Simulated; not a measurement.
# NbC (Niobocarbide) (Fm-3m): convergence with wavefunction cutoff

Aim: find how far wavefunction cutoff must go before the results for NbC (Niobocarbide) settle, at PBE. This setting moves, with any that are tied to it; all else stays.

Program: an electronic-structure code. These are calculated values, not measurements. Logs are shortened: lines on timing, memory, paths and dates and some standing lists are left out, and cuts for length are marked.

**1. Starting point**

The structure is cubic, space group Fm-3m (No. 225). Conventional cell: a = 4.469 Å, b = 4.469 Å, c = 4.469 Å, α = 90.00°, β = 90.00°, γ = 90.00°. Nb (site symmetry m-3m) has 6 C at 2.23 Å as nearest neighbours. Around C (site symmetry m-3m) lie 6 Nb at 2.23 Å.

**2. With wavefunction cutoff 400 eV**

input.yaml

```yaml
crystal:
  lattice:
    - [0.0, 2.23455, 2.23455]
    - [2.23455, 0.0, 2.23455]
    - [2.23455, 2.23455, 0.0]
  atoms:
    - { symbol: Nb, position: [0.0, 0.0, 0.0] }
    - { symbol: C, position: [0.5, 0.5, 0.5] }
hamiltonian:
  xc: pbe
  pseudopotentials: { kind: paw, level: accurate }
kpoints:
  mp_grid: { grid: [9, 9, 9] }
scf:
  occupations: { method: fermi_dirac, width: 0.05 }
output:
  forces: true
  stress: true
  eigenvalues: true
basis:
  ecutwfc: "400 eV"
```

Potentials or basis: built-in PAW earlier set.

The run is started by

```
$ dft run input.yaml --threads 2 --pin off --max-ram 5632MiB --backend cpu --events-out ev --progress --plain --runs-dir out
```

Run time: 0.87 s. Hardware: 2 threads of Arm Neoverse V1, shared host; peak memory 0.28 GiB.

Results:

```yaml
Free_energy: -4812.8399 eV
Pressure: 3.8 GPa
Band_gap_on_the_k_mesh: none (metal or under the smearing width)
```

**3. With wavefunction cutoff 500 eV**

input.yaml, as its differences from that of step 2:

```diff
@@ -20,2 +20,2 @@
 basis:
-  ecutwfc: "400 eV"
+  ecutwfc: "500 eV"
```

Potentials or basis: built-in PAW earlier set.

The run is started by

```
$ dft run input.yaml --threads 2 --pin off --max-ram 5632MiB --backend cpu --events-out ev --progress --plain --runs-dir out
```

Wall time 0.99 s (2 threads of Arm Neoverse V1, shared host); peak memory 0.29 GiB.

What came out:

| Quantity | Value |
| --- | --- |
| Free energy | -4813.5640 eV |
| Pressure | 3.6 GPa |
| Band gap on the k mesh | none (metal or under the smearing width) |

**4. With wavefunction cutoff 600 eV**

input.yaml, as its differences from that of step 3:

```diff
@@ -20,2 +20,2 @@
 basis:
-  ecutwfc: "500 eV"
+  ecutwfc: "600 eV"
```

The run is started by

```
$ dft run input.yaml --threads 2 --pin off --max-ram 5632MiB --backend cpu --events-out ev --progress --plain --runs-dir out
```

Wall time 1.2 s (2 threads of Arm Neoverse V1, shared host); peak memory 0.31 GiB.

Results:

```yaml
Free_energy: -4813.7248 eV
Pressure: 3.4 GPa
Band_gap_on_the_k_mesh: none (metal or under the smearing width)
```

**5. With wavefunction cutoff 700 eV**

input.yaml, as its differences from that of step 4:

```diff
@@ -20,2 +20,2 @@
 basis:
-  ecutwfc: "600 eV"
+  ecutwfc: "700 eV"
```

The run is started by

```
$ dft run input.yaml --threads 2 --pin off --max-ram 5632MiB --backend cpu --events-out ev --progress --plain --runs-dir out
```

Run time: 1.4 s. Hardware: 2 threads of Arm Neoverse V1, shared host; peak memory 0.33 GiB.

What came out:

```
Free energy            : -4813.7571 eV
Pressure               : 3.4 GPa
Band gap on the k mesh : none (metal or under the smearing width)
```

**6. With wavefunction cutoff 850 eV**

input.yaml, as its differences from that of step 5:

```diff
@@ -20,2 +20,2 @@
 basis:
-  ecutwfc: "700 eV"
+  ecutwfc: "850 eV"
```

Potentials or basis: built-in PAW earlier set.

The run is started by

```
$ dft run input.yaml --threads 2 --pin off --max-ram 5632MiB --backend cpu --events-out ev --progress --plain --runs-dir out
```

Run time: 1.9 s. Hardware: 2 threads of Arm Neoverse V1, shared host; peak memory 0.35 GiB.

Results (log left out):

- Free energy: -4813.7630 eV
- Pressure: 3.4 GPa
- Band gap on the k mesh: none (metal or under the smearing width)

**7. With wavefunction cutoff 1000 eV**

input.yaml, as its differences from that of step 6:

```diff
@@ -20,2 +20,2 @@
 basis:
-  ecutwfc: "850 eV"
+  ecutwfc: "1000 eV"
```

The run is started by

```
$ dft run input.yaml --threads 2 --pin off --max-ram 5632MiB --backend cpu --events-out ev --progress --plain --runs-dir out
```

Wall time 2.5 s (2 threads of Arm Neoverse V1, shared host); peak memory 0.37 GiB.

Results (log left out):

```yaml
Free_energy: -4813.7632 eV
Pressure: 3.4 GPa
Band_gap_on_the_k_mesh: none (metal or under the smearing width)
```

**8. With wavefunction cutoff 1200 eV**

input.yaml, as its differences from that of step 7:

```diff
@@ -20,2 +20,2 @@
 basis:
-  ecutwfc: "1000 eV"
+  ecutwfc: "1200 eV"
```

The run is started by

```
$ dft run input.yaml --threads 2 --pin off --max-ram 5632MiB --backend cpu --events-out ev --progress --plain --runs-dir out
```

Wall time 2.8 s (2 threads of Arm Neoverse V1, shared host); peak memory 0.39 GiB.

Results (log left out):

```yaml
Free_energy: -4813.7634 eV
Pressure: 3.4 GPa
Band_gap_on_the_k_mesh: none (metal or under the smearing width)
```

**9. With wavefunction cutoff 1400 eV**

input.yaml, as its differences from that of step 8:

```diff
@@ -20,2 +20,2 @@
 basis:
-  ecutwfc: "1200 eV"
+  ecutwfc: "1400 eV"
```

Potentials or basis: built-in PAW earlier set.

The run is started by

```
$ dft run input.yaml --threads 2 --pin off --max-ram 5632MiB --backend cpu --events-out ev --progress --plain --runs-dir out
```

Wall time 3.3 s (2 threads of Arm Neoverse V1, shared host); peak memory 0.42 GiB.

The run converged. Its results:

| Property | Result |
| --- | --- |
| Free energy | -4813.7635 eV |
| Pressure | 3.4 GPa |
| Band gap on the k mesh | none (metal or under the smearing width) |

**10. With wavefunction cutoff 1700 eV**

input.yaml, as its differences from that of step 9:

```diff
@@ -20,2 +20,2 @@
 basis:
-  ecutwfc: "1400 eV"
+  ecutwfc: "1700 eV"
```

Potentials or basis: built-in PAW earlier set.

The run is started by

```
$ dft run input.yaml --threads 2 --pin off --max-ram 5632MiB --backend cpu --events-out ev --progress --plain --runs-dir out
```

The program printed:

```text
Warning: RAYON_NUM_THREADS=2 ignored (pool sized by the plan → 2); use --threads N
Engine: dft, aarch64-unknown-linux-gnu
Pseudopotentials: kind: paw, level: accurate
Pseudopotential: Nb, paw, valence charge 13, recommended cutoff 770 eV (high), Nb.paw
Pseudopotential: C, paw, valence charge 4, recommended cutoff 800 eV (normal), C.paw#accurate
Functional definition: PBE
  parameter kappa = 0.804
  parameter beta = 0.06672455060314922
  exchange = pbe_x(kappa = kappa, mu = beta*pi^2/3)
  correlation = pbe_c(beta = beta)
Crystal: 2 atoms, lattice volume = 22.315 Å³
Basis set: ecut = 1700 eV, 3527 PW (Γ), exchange–correlation on 90×90×90 points (8 copies of the dense FFT grid, shifted against one another)
Bands: 13, of which v1, the nominal top of the filled ones, is band 9 counted from 1 (8 counted from 0)
Symmetry: 48 space group operations
Space group: Fm-3m (ITA 225), of the structure as read, at distance tolerance 2.8e-5 Å
k-points: 35 of 729
Non-local potential: Nb, projectors of the file, l = 0: 3, l = 1: 3, l = 2: 3, l = 3: 2
Non-local potential: C, projectors of the file, l = 0: 2, l = 1: 2, l = 2: 2, l = 3: 1, l = 4: 1
PAW form: soft (Blöchl's): semilocal exchange-correlation on the pseudo side does not see the compensation charge
PAW one-centre angular grid: Nb, 590 points (default); XC on 64 Gauss nodes
PAW one-centre angular grid: C, 194 points (default); XC on 64 Gauss nodes
Initial density: superposition of atomic densities (chi_scale 0.1, normalization cell, long waves kept (reshape's long-wave potential 0.00 eV rms))
Initial wavefunctions: pseudopotential atomic-orbital guess
Functional: x = pbe(κ = 0.804, μ = 0.2195149727645171), c = pbe(β = 0.06672455060314922)
SCF iter   1: F=—  HF=-4816.060410 eV  |F-HF|=—  |Δ(HF+E_count)|=         —  Δρ=1.68e-1  dr2=9.08e0  ethr=3.10e-3  ⟨swp⟩=5.3  Hψ=2473  notcnv=0
preconditioner: auto → none  [insulator: Δε(μ)=0.142 eV  Ē_g=10.642 eV  σ=0.050 eV  W_gap=0.60  n_scr=8 (ndim 8)  ℏωp=23.6 eV  f_vac=0.000  D(μ)=0.61/eV (n_scr^D=0)  ε∞_Penn≈5.9]
SCF iter   2: F=—  HF=-4813.781384 eV  |F-HF|=—  |Δ(HF+E_count)|=    2.28e0  Δρ=3.35e-2  dr2=1.83e-1  ethr=3.10e-3  ⟨swp⟩=3.5  Hψ=1286  notcnv=0  defer=5
SCF iter   3: F=—  HF=-4813.759070 eV  |F-HF|=—  |Δ(HF+E_count)|=   2.23e-2  Δρ=1.32e-2  dr2=1.34e-2  ethr=1.08e-3  ⟨swp⟩=2.7  Hψ=813  notcnv=0  defer=5
SCF iter   4: F=—  HF=-4813.763525 eV  |F-HF|=—  |Δ(HF+E_count)|=   4.45e-3  Δρ=1.89e-3  dr2=5.24e-4  ethr=7.87e-5  ⟨swp⟩=3.0  Hψ=848  notcnv=0  defer=5
SCF iter   5: F=—  HF=-4813.763596 eV  |F-HF|=—  |Δ(HF+E_count)|=   7.10e-5  Δρ=3.00e-4  dr2=4.09e-6  ethr=3.08e-6  ⟨swp⟩=7.6  Hψ=4732  notcnv=0  defer=41
automatic band count: the SCF goes on with 17 bands, as 13 were too few: the levels above may hold too much charge
SCF iter   6: F=—  HF=-4813.763594 eV  |F-HF|=—  |Δ(HF+E_count)|=   2.12e-6  Δρ=1.71e-5  dr2=8.01e-8  ethr=5.88e-10  ⟨swp⟩=8.1  Hψ=4032  notcnv=0
SCF iter   7: F=-4813.763594 eV  HF=-4813.763594 eV  |F-HF|=1.45e-9  |Δ(HF+E_count)|=   1.05e-8  Δρ=2.76e-6  dr2=1.84e-9  ethr=4.71e-10  ⟨swp⟩=3.1  Hψ=1964  notcnv=0
SCF 1 converged in 7 iterations: F = -4813.763594 eV  dr2 = 1.84e-9
SCF converged after 7 iterations
Free energy (F): -4813.763594 eV
Harris-Foulkes:  -4813.763594 eV  (|F-HF|=1.45e-9)
Internal energy: -4813.750583 eV  (E = F + TS)
E sigma→0 (E₀):  -4813.757088 eV
Entropy (-TS):   -0.013011 eV (-6.505 meV/atom)
Fermi energy:    18.887396 eV
--- Per-component energies (eV) ---
  E_band       = -30.904023
  E_kinetic    = 583.051943
  E_local      = -1008.155290  (includes V_loc(G=0)·N_el)
  E_nonlocal   = 351.613774
  E_hartree    = 204.759771
  E_xc         = -251.912121
  E_vxc        = -299.312185  (∫ρ·V_xc dr)
  E_paw        = -3144.058847  (= ΣΔE_a, less E_core_relax)
  E_vpaw       = -67.622623  (= ΣTr[D̂ρ^β], less what the cores' own moments, if any, meet on the grid)
  E_core_relax = -0.000156  (the energy of the cores' relaxation)
  E_aug_tail   = 0.000000  (compensation charges beyond the density's cutoff)
  E_ewald      = -1549.049658
  E_smearing   = -0.013011  (= −TS)
  E_closure    = -0.000000  (closes the sum)
  Σ components = -4813.763594   (vs F -4813.763594, Δ=0.00e0)
--- Forces (eV/Å), atoms counted from 1 ---
  atom   1  Nb    -0.00000000    -0.00000000     0.00000000
  atom   2  C      0.00000000    -0.00000000    -0.00000000
  max |Σ_I F_I| component: 4.93e-30 eV/Å
--- Stress (GPa, compression-positive) ---
        3.370043       0.000000       0.000000
        0.000000       3.370043       0.000000
        0.000000       0.000000       3.370043
  P = ⅓ Tr σ = 3.3700 GPa (33.700 kbar)
--- Band table (eV; the first three rows and the last of 35) ---
  k-point 0: bands = ["-36.8152", "-12.5310", "-12.5310", "-12.5310", "5.4664", "17.6029", "17.6029", "17.6029", "18.6698", "18.6698", "18.6698", "19.2670", "19.2670", "26.5431", "28.8637", "41.1138", "41.1138"]
  k-point 1: bands = ["-36.8027", "-12.6358", "-12.5408", "-12.5408", "5.7749", "16.4567", "16.8260", "16.8260", "18.1321", "18.1321", "19.2441", "21.1964", "21.1964", "27.0840", "29.5886", "39.0972", "39.7911"]
  k-point 2: bands = ["-36.7711", "-12.8936", "-12.5653", "-12.5653", "6.6154", "14.6809", "15.3845", "15.3845", "18.8844", "18.8844", "19.8815", "23.6105", "23.6105", "27.9531", "31.1071", "36.8162", "36.8162"]
  k-point 34: bands = ["-36.6745", "-13.1032", "-12.9983", "-12.8074", "7.6414", "13.9388", "14.4950", "14.7530", "19.9569", "20.7930", "22.2112", "23.8752", "24.9253", "31.1516", "32.1559", "32.3693", "35.8352"]
```

It took 4.1 s on 2 threads of Arm Neoverse V1, shared host; peak memory 0.47 GiB.

What came out:

| Property | Result |
| --- | --- |
| Free energy | -4813.7636 eV |
| Pressure | 3.4 GPa |
| Band gap on the k mesh | none (metal or under the smearing width) |

**11. Result**

| wavefunction cutoff | energy less the tightest run, at zero smearing (meV/atom) | pressure (GPa) | SCF cycles | CPU time (s) | peak memory (GiB) |
| --- | --- | --- | --- | --- | --- |
| 400 eV | 461.80 | 3.81 | 7 | 1.5 | 0.28 |
| 500 eV | 99.78 | 3.57 | 7 | 1.8 | 0.29 |
| 600 eV | 19.41 | 3.44 | 7 | 2.2 | 0.31 |
| 700 eV | 3.24 | 3.37 | 7 | 2.5 | 0.33 |
| 850 eV | 0.30 | 3.37 | 7 | 3.6 | 0.35 |
| 1000 eV | 0.20 | 3.37 | 7 | 4.8 | 0.37 |
| 1200 eV | 0.09 | 3.37 | 7 | 5.4 | 0.39 |
| 1400 eV | 0.05 | 3.37 | 7 | 6.4 | 0.42 |
| 1700 eV | 0.00 | 3.37 | 7 | 8 | 0.47 |

Against the tightest run, the energy stays within 1 meV/atom from 850 eV on; the pressure stays within 0.1 GPa from 600 eV on. The tightest run that finished is the yardstick and may itself not be fully converged.
